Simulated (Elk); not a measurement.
TmS: Fourier components of the all-electron density

```xyz
2
Lattice="0.0000 2.7034 2.7034 2.7034 0.0000 2.7034 2.7034 2.7034 0.0000" Properties=species:S:1:pos:R:3 pbc="T T T"
Tm    2.7034    2.7034    2.7034
S     0.0000    0.0000    0.0000
```

Atom numbers follow the list: Tm1, S2.

The conventional cell has a = 5.407 Å, b = 5.407 Å, c = 5.407 Å, α = 90.00°, β = 90.00°, γ = 90.00°. Tm (atom 1) has 6 S at 2.70 Å as nearest neighbours. S (atom 2) is surrounded by 6 Tm at 2.70 Å.

Structure from Materials Project entry mp-1766 (possibly hypothetical), not relaxed further.

Where the f shell is localised, expect the real compound to differ from this run without U.

Runs of this kind can end on a higher state of the open shell or of the magnetic order, so this needn't be the ground state of the method.

No spin–orbit coupling, which matters for the heavy atoms here.

The calculation used DFT, PBE, all-electron APW+lo, Dirac cores, scalar-relativistic bands (Elk 11.2.3 with local patches).

Numerical set-up: a Γ-centred 9×9×9 k mesh, Fermi–Dirac smearing of 0.0816 eV, R·Kmax = 8 on the mean sphere radius, lmax = 10, spin-polarised from start moments Tm1 up, ending with a cell moment of 1.18 μB; Elk's stock basis has no local orbital for empty d or f shells, so empty levels can lie too high; no run of a second program bears this one out, and levels, gaps and moments can depend on Elk's basis and start.

|F| is in electrons for the cell listed above (2 atoms), for atoms at rest (no thermal factor, no anomalous dispersion); h k l refer to that cell's reciprocal vectors, one member of each set of equal d and |F|.

Question: List the first reflections with d and |F|.

Answer: 
```
  h k l  count   d (Å)  sin θ/λ (1/Å)  F modulus (e)
  1 0 0      8  3.1216          0.160          48.33
  1 0 1      6  2.7034          0.185          70.77
 1 0 -1     12  1.9116          0.262          63.43
  2 1 2     24  1.6302          0.307          41.86
  0 2 0      8  1.5608          0.320          58.46
  2 0 2      6  1.3517          0.370          54.84
 0 2 -1     24  1.2404          0.403          36.87
 2 -1 1     24  1.2090          0.414          51.80
  3 2 3     24  1.1036          0.453          49.30
  3 0 0      8  1.0405          0.481          33.35
1 -2 -2     24  1.0405          0.481          33.38
  4 2 2     12  0.9558          0.523          45.27
 1 2 -2     48  0.9139          0.547          30.72
  3 3 4     24  0.9011          0.555          43.61
  3 0 3      6  0.9011          0.555          43.67
  1 3 4     24  0.8549          0.585          42.13
  0 4 1     24  0.8245          0.606          28.66
  4 2 4     24  0.8151          0.613          40.74
  0 0 4      8  0.7804          0.641          39.46
  4 0 3     24  0.7571          0.660          27.03
 0 3 -2     24  0.7571          0.660          26.95
 3 -2 1     24  0.7498          0.667          38.27
  2 5 1     48  0.7225          0.692          37.18
  1 1 5     24  0.7039          0.710          25.57
 4 2 -1     48  0.7039          0.710          25.59
  4 0 4      6  0.6758          0.740          35.29
  0 2 5     24  0.6605          0.757          24.37
  1 5 0     24  0.6557          0.763          34.32
  1 4 5     24  0.6557          0.763          34.37
 3 0 -3     12  0.6372          0.785          33.44
```

Question: What is F(000)?

Answer: The number of electrons in the cell, 85.

Time and hardware: the Elk run behind this (2 atoms in its input) needed 3.8 min (wall time) on one thread (processor not recorded).
